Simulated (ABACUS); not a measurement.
# GaP (F-43m) in ABACUS: further runs

Aim: see how the results for GaP move with the level of theory and the settings. Levels: PBE, TASK. Tasks: single point.

All numbers are computed with ABACUS 3.10.1; they aren't measurements. Logs are shortened: lines on timing, memory, paths and dates and some standing lists are left out, and cuts for length are marked.

**The experiment to reproduce.**

“Stacking defects in GaP nanowires: Electronic structure and optical properties”, 2018, arxiv:1810.01194 quotes, for a bulk crystal of GaP at 10 K: band gap 2.34 eV (indirect).

How close the calculation comes is told below.

## Step 1: The crystal as given

Symmetry: F-43m, No. 216, cubic system. Conventional cell: a = 5.451 Å, b = 5.451 Å, c = 5.451 Å, α = 90.00°, β = 90.00°, γ = 90.00°. Around Ga (site symmetry -43m) lie 4 P at 2.36 Å. Around P (site symmetry -43m) lie 4 Ga at 2.36 Å.

## Step 2: Single point, PBE

Input file INPUT:

```
INPUT_PARAMETERS
suffix              GaP
calculation         scf
basis_type          pw
pseudo_dir          ./
symmetry            1
dft_functional      pbe
ecutwfc             81
pseudo_rcut         10
nspin               1
nbands              19
ks_solver           dav
smearing_method     fd
smearing_sigma      0.00367493
scf_thr             1e-08
scf_nmax            100
mixing_type         broyden
mixing_beta         0.7
cal_force           1
cal_stress          1
out_chg             1
kpar                4
```

Input file STRU:

```
ATOMIC_SPECIES
Ga 69.7230 31_Ga_13_1.9_2.4_pbe_n_v1.0.upf
P 30.9738 15_P_5_1.8_1.9_pbe_n_v1.0.upf

LATTICE_CONSTANT
1.8897261246

LATTICE_VECTORS
0.0000000000 2.7252500000 2.7252500000
2.7252500000 0.0000000000 2.7252500000
2.7252500000 2.7252500000 0.0000000000

ATOMIC_POSITIONS
Cartesian

Ga
0.0
1
0.0000000000 0.0000000000 0.0000000000 1 1 1

P
0.0
1
4.0878750000 4.0878750000 4.0878750000 1 1 1
```

Input file KPT:

```
K_POINTS
0
Gamma
6 6 6 0 0 0
```

Potentials or basis: SPMS ONCV 1.0 PBE, plane waves.

Launch:

```bash
$ OMP_NUM_THREADS=1 mpirun -np 4 abacus > log
```

running log:

```text
ABACUS v3.10.1

               Atomic-orbital Based Ab-initio Computation at UStc

 ------------------------------------------------------------------------------------

 READING GENERAL INFORMATION
                           global_out_dir = OUT.GaP/
                           global_in_card = INPUT
                               pseudo_dir = ./
                              orbital_dir =
                                    DSIZE = 4
                                    GSIZE = 1

 READING UNITCELL INFORMATION
                                    ntype = 2
                  lattice constant (Bohr) = 1.88973
              lattice constant (Angstrom) = 1

 READING ATOM TYPE 1
                               atom label = Ga
                      L=0, number of zeta = 1
                      L=1, number of zeta = 1
                      L=2, number of zeta = 1
             number of atom for this type = 1

 READING ATOM TYPE 2
                               atom label = P
                      L=0, number of zeta = 1
                      L=1, number of zeta = 1
                      L=2, number of zeta = 1
             number of atom for this type = 1

                        TOTAL ATOM NUMBER = 2
CARTESIAN COORDINATES ( UNIT =       1.889726124600 Bohr ).
    atom                   x                   y                   z     mag                  vx                  vy                  vz
tauc_Ga1            0.0000000000        0.0000000000        0.0000000000  0.0000        0.0000000000        0.0000000000        0.0000000000
tauc_P1            4.0878750000        4.0878750000        4.0878750000  0.0000        0.0000000000        0.0000000000        0.0000000000

                          Volume (Bohr^3) = 273.178
                             Volume (A^3) = 40.4807

 Lattice vectors: (Cartesian coordinate: in unit of a_0)
                   +0            +2.72525            +2.72525
             +2.72525                  +0            +2.72525
             +2.72525            +2.72525                  +0
 Reciprocal vectors: (Cartesian coordinate: in unit of 2 pi/a_0)
            -0.183469           +0.183469           +0.183469
            +0.183469           -0.183469           +0.183469
            +0.183469           +0.183469           -0.183469
 The esolver type has been set to : ksdft_pw

                PAO radial cut off (Bohr) = 10

 Read in pseudopotential file is 31_Ga_13_1.9_2.4_pbe_n_v1.0.upf
                     pseudopotential type = NC
          exchange-correlation functional = PBE
                 nonlocal core correction = 1
                        valence electrons = 13
                                     lmax = 2
                           number of zeta = 3
                     number of projectors = 6
                           L of projector = 0
                           L of projector = 0
                           L of projector = 1
                           L of projector = 1
                           L of projector = 2
                           L of projector = 2
                PAO radial cut off (Bohr) = 10

 Read in pseudopotential file is 15_P_5_1.8_1.9_pbe_n_v1.0.upf
                     pseudopotential type = NC
          exchange-correlation functional = PBE
                 nonlocal core correction = 1
                        valence electrons = 5
                                     lmax = 2
                           number of zeta = 2
                     number of projectors = 6
                           L of projector = 0
                           L of projector = 0
                           L of projector = 1
                           L of projector = 1
                           L of projector = 2
                           L of projector = 2
     initial pseudo atomic orbital number = 13

 SETUP THE ELECTRONS NUMBER
            electron number of element Ga = 13
      total electron number of element Ga = 13
             electron number of element P = 5
       total electron number of element P = 5
            AUTOSET number of electrons:  = 18
                           occupied bands = 9
                                   NBANDS = 19
                                   NLOCAL = 18

%%%%%%%%%%%%%%%%%%%%%%%%%%%%%%%%%%%%%%%%%%%%%%%%%%%%%%%%%%%%%%%%%%%%%%%%%%%%%%%%%%%%%%%%%%%%%%%%%%%%%%%%%%
 Warning: the number of valence electrons in pseudopotential > 3 for Ga: [Ar] 3d10 4s2 4p1
 Pseudopotentials with additional electrons can yield (more) accurate outcomes, but may be less efficient.
 If you're confident that your chosen pseudopotential is appropriate, you can safely ignore this warning.
%%%%%%%%%%%%%%%%%%%%%%%%%%%%%%%%%%%%%%%%%%%%%%%%%%%%%%%%%%%%%%%%%%%%%%%%%%%%%%%%%%%%%%%%%%%%%%%%%%%%%%%%%%

 SETUP THE PLANE WAVE BASIS
 energy cutoff for charge/potential (unit:Ry) = 324
            fft grid for charge/potential = [ 45, 45, 45 ]
                        fft grid division = [ 1, 1, 1 ]
        big fft grid for charge/potential = [ 45, 45, 45 ]
                                     nbxx = 91125
[... 66 lines left out ...]

 SETUP K-POINTS
                                    nspin = 1
                   Input type of k points = Monkhorst-Pack(Gamma)
                                   nkstot = 216
                       right hand lattice = 1
(for reciprocal lattice: )
                             BRAVAIS TYPE = 2
                     BRAVAIS LATTICE NAME = 02. Cubic I (body-centered)
                                    ibrav = 2
                       right hand lattice = 1
(for k-lattice: )
                             BRAVAIS TYPE = 2
                     BRAVAIS LATTICE NAME = 02. Cubic I (body-centered)
                                    ibrav = 2
                       right hand lattice = 1
                        ROTATION MATRICES = 48
                               nkstot_ibz = 16
K-POINTS REDUCTION ACCORDING TO SYMMETRY
     IBZ    DIRECT_X    DIRECT_Y    DIRECT_Z  WEIGHT  ibz2bz
       1  0.00000000  0.00000000  0.00000000  0.0046       0
       2  0.16666667  0.16666667  0.16666667  0.0370       1
       3  0.33333333  0.33333333  0.33333333  0.0370       2
       4  0.50000000  0.50000000  0.50000000  0.0185       3
       5  0.16666667  0.16666667  0.00000000  0.0278       7
       6  0.33333333  0.33333333  0.16666667  0.1111       8
[... 8 lines left out ...]
      15  0.50000000  0.33333333 -0.33333333  0.1111      52
      16  0.50000000  0.33333333 -0.16666667  0.0556      58

                               nkstot now = 16
[... K-POINTS DIRECT COORDINATES: 16 rows ...]

           k-point number in this process = 4
       minimum distributed K point number = 4
[... stars of the k points ...]

[... K-POINTS CARTESIAN COORDINATES: 4 rows ...]

[... K-POINTS DIRECT COORDINATES: 4 rows ...]

 SETUP PLANE WAVES FOR WAVE FUNCTIONS
     energy cutoff for wavefunc (unit:Ry) = 81
              fft grid for wave functions = [ 45, 45, 45 ]
                    number of plane waves = 3943
                         number of sticks = 337

 PARALLEL PW FOR WAVE FUNCTIONS
     PROC   COLUMNS(POT)             PW
        1            337           3943
 --------------- sum -------------------
        1            337           3943

 SETUP NONLOCAL PSEUDOPOTENTIALS IN PLANE WAVE BASIS
 Ga non-local projectors:
 projector 1 L=0
 projector 2 L=0
 projector 3 L=1
 projector 4 L=1
 projector 5 L=2
 projector 6 L=2
 P non-local projectors:
 projector 1 L=0
 projector 2 L=0
 projector 3 L=1
 projector 4 L=1
 projector 5 L=2
 projector 6 L=2
      TOTAL NUMBER OF NONLOCAL PROJECTORS = 36

 Init Non-Local PseudoPotential table :
 Init Non-Local-Pseudopotential done.

                                     npwx = 3386

 Make real space PAO into reciprocal space.
       max mesh points in Pseudopotential = 1001
     dq(describe PAO in reciprocal space) = 0.01
                                    max q = 1084

 number of pseudo atomic orbitals for Ga is 3
WARNING: norm of atomic wavefunction # 2 of atomic type Ga is 0.999997, renormalized
WARNING: norm of atomic wavefunction # 3 of atomic type Ga is 0.998668, renormalized

 number of pseudo atomic orbitals for P is 2
WARNING: norm of atomic wavefunction # 2 of atomic type P is 0.999977, renormalized

 -------------------------------------------
 SELF-CONSISTENT
 -------------------------------------------
                                 init_chg = atomic

 PW ALGORITHM --------------- ION=   1  ELEC=   1--------------------------------
 Notice: Threshold on eigenvalues was too large.
 hsover_error=0.18 > DRHO=0.0747085
 Origin diag ethr = 0.01
 New diag ethr = 0.000415047

 Density error is 0.0756158841225
                          Error Threshold = 0.000415047170684
----------------------------------------------------------
     Energy           Rydberg                 eV
----------------------------------------------------------
 E_KohnSham     -161.5345277222      -2197.7900007612
 E_Harris       -162.5111400196      -2211.0774927418
 E_Fermi        0.5945655451         8.0894792482
----------------------------------------------------------
[... 63 lines left out ...]
 Density error is 1.05139116194e-09
                          Error Threshold = 6.69091324057e-11
----------------------------------------------------------
     Energy           Rydberg                 eV
----------------------------------------------------------
 E_KohnSham     -161.5502414229      -2198.0037966276
 E_KS(sigma->0) -161.5502414228      -2198.0037966251
 E_Harris       -161.5503471313      -2198.0052348635
 E_band         -3.4115456913        -46.4164603892
 E_one_elec     -70.2650636070       -956.0052353876
 E_Hartree      48.6909125910        662.4738520570
 E_xc           -43.4984665184       -591.8269989131
 E_Ewald        -96.4776238881       -1312.6454143789
 E_entropy(-TS) -0.0000000004        -0.0000000050
 E_descf        0.0000000000         0.0000000000
 E_exx          0.0000000000         0.0000000000
 E_Fermi        0.6305299263         8.5787997566
----------------------------------------------------------

 charge density convergence is achieved
 final etot is -2198.0037966 eV
 EFERMI = 8.5787997566 eV

 STATE ENERGY(eV) AND OCCUPATIONS    NSPIN == 1
 1/4 kpoint (Cartesian) = 0.0000 0.0000 0.0000 (3383 pws)
       1       -6.81463     0.00925926
       2       -6.81463     0.00925926
       3       -6.81463     0.00925926
       4       -6.71713     0.00925926
       5       -6.71713     0.00925926
       6       -4.72092     0.00925926
[... 74 lines left out ...]
      18        21.3579        0.00000
      19        21.4207        0.00000

------------------------------------------------------------------------------------------
 TOTAL-FORCE (eV/Angstrom)
------------------------------------------------------------------------------------------
                       Ga1         0.0000000000         0.0000000000         0.0000000000
                        P1         0.0000000000         0.0000000000         0.0000000000
------------------------------------------------------------------------------------------

----------------------------------------------------------------
 TOTAL-STRESS (KBAR)
----------------------------------------------------------------
        27.2601407353         0.0000000000        -0.0000000000
         0.0000000000        27.2601407353        -0.0000000000
         0.0000000000        -0.0000000000        27.2601407353
----------------------------------------------------------------
 TOTAL-PRESSURE: 27.260141 KBAR

 --------------------------------------------
 !FINAL_ETOT_IS -2198.0037966275822328 eV
 --------------------------------------------
```

It took 5.3 s on 4 MPI ranks of Intel Xeon 6975P-C (Granite Rapids), shared host; peak memory 0.32 GiB.

What came out:

- Free energy: -2198.0038 eV
- Pressure: 2.7 GPa
- Band gap on the k mesh: 1.65 eV, indirect (least direct gap 1.82 eV)

## Step 3: Single point, TASK

INPUT: that of step 2 with these lines changed.

```diff
@@ -6,4 +6,4 @@
 symmetry            1
-dft_functional      pbe
-ecutwfc             81
+dft_functional      MGGA_X_TASK+LDA_C_PW
+ecutwfc             94
 pseudo_rcut         10
@@ -20,2 +20,3 @@
 cal_stress          1
+mixing_tau          1
 out_chg             1
```

STRU: that of step 2 with these lines changed.

```diff
@@ -1,4 +1,4 @@
 ATOMIC_SPECIES
-Ga 69.7230 31_Ga_13_1.9_2.4_pbe_n_v1.0.upf
-P 30.9738 15_P_5_1.8_1.9_pbe_n_v1.0.upf
+Ga 69.7230 Ga_ONCV_PBE-1.2.upf
+P 30.9738 P_ONCV_PBE-1.2.upf
```

Input file KPT:

```
K_POINTS
0
Gamma
5 5 5 0 0 0
```

Potentials or basis: SG15 ONCV 1.2 PBE, plane waves.

Launch:

```bash
$ OMP_NUM_THREADS=1 mpirun -np 4 abacus > log
```

It took 16 s on 4 MPI ranks of Intel Xeon Platinum 8488C (Sapphire Rapids), shared host; peak memory 0.4 GiB.

Results (log left out):

```
Free energy            : -1909.9474 eV
Pressure               : 229.6 GPa
Band gap on the k mesh : 2.00 eV, direct
```

Levels at points of the mesh, in eV from the valence-band top:
```csv
k point,band 6,band 7,band 8,band 9,band 10,band 11,band 12,band 13
"(0.00, 0.00, 0.00)",-13.55,0.00,0.00,0.00,2.00,4.46,4.46,4.46
```

Caveat: the pressure on the cell as given is tens of GPa; the potentials were made for another functional, which shifts forces and pressure; an odd mesh through Γ misses points on the zone boundary, where band edges often lie.

## Step 4: Against experiment

Step 2. A measured gap of GaP is 2.34 eV (indirect; 10 K; quoted in “Stacking defects in GaP nanowires: Electronic structure and optical properties”, 2018, arxiv:1810.01194); the calculated 1.65 eV misses it by -0.69 eV. Spin-orbit coupling on Ga is left out. The value is that of PBE on a finite k mesh, which can miss the band edges, without temperature or zero-point motion. Semilocal functionals fall short of measured gaps as a rule.
